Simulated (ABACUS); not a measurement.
Crystal: CeAg.

```
CELL_PARAMETERS angstrom
3.73900 0.00000 0.00000
0.00000 3.73900 0.00000
0.00000 0.00000 3.81100
ATOMIC_POSITIONS crystal
Ce 0.50000 0.50000 0.50000
Ag 0.00000 0.00000 0.00000
```

* Program: ABACUS 3.10.1
* Task: single point
* Functional: PBE
* Potentials or basis: PseudoDojo NC SR 0.4.1 PBE standard, lanthanides 3+ (f in core)
* Cutoff: 1116 eV
* Density cutoff: 4463 eV
* Basis: plane waves
* k mesh: 7 × 7 × 7
* Occupations: fermi-dirac, width 0.05 eV
* Spin: collinear spin, ferromagnetic start
* Starting moments: [1.0, 1.0] μB

On this cell: largest force under 0.003 eV/Å; net moment 0.02 μB per cell; band gap on the k mesh none (metal or under the smearing width).

The same run follows on a disturbed copy (atoms moved at random, drawn with an rms of 0.05 Å):

```
Ce Ag
1.0
     3.73900    0.00000    0.00000
     0.00000    3.73900    0.00000
     0.00000    0.00000    3.81100
Ce Ag
1 1
Direct
  0.49039 0.49467 0.50522
  0.00976 0.99613 0.00112
```

Q: What changes?

A: The energy (extrapolated to zero smearing) moves by +3.6 meV/atom; largest force 0.195 eV/Å; net moment 0.01 μB per cell; band gap on the k mesh none (metal or under the smearing width).

Forces on the atoms (eV/Å):
```
Ce   0.190  0.014 -0.042
Ag  -0.190 -0.014  0.042
```

Caveats: the magnetic or orbital state may not be the lowest; all typed moments are zero, and the program then starts from 1 μB on every atom; spin-orbit coupling is left out, which moves the levels of the heavy elements; the 4f electrons are frozen in the core as for a trivalent ion, so they carry no moment and show no levels; there are fewer bands than atomic start orbitals, so a level may be missed at k points of high symmetry (some runs).

Of two timed runs behind this (PBE single point; inputs of 2 atoms), the shorter needed 39 s of wall time and the longer 2.4 min, on 4 MPI ranks of Intel Xeon Platinum 8488C (Sapphire Rapids). Launch command: `OMP_NUM_THREADS=1 mpirun -np 4 abacus > log`. The hosts were shared, so the times are rough.
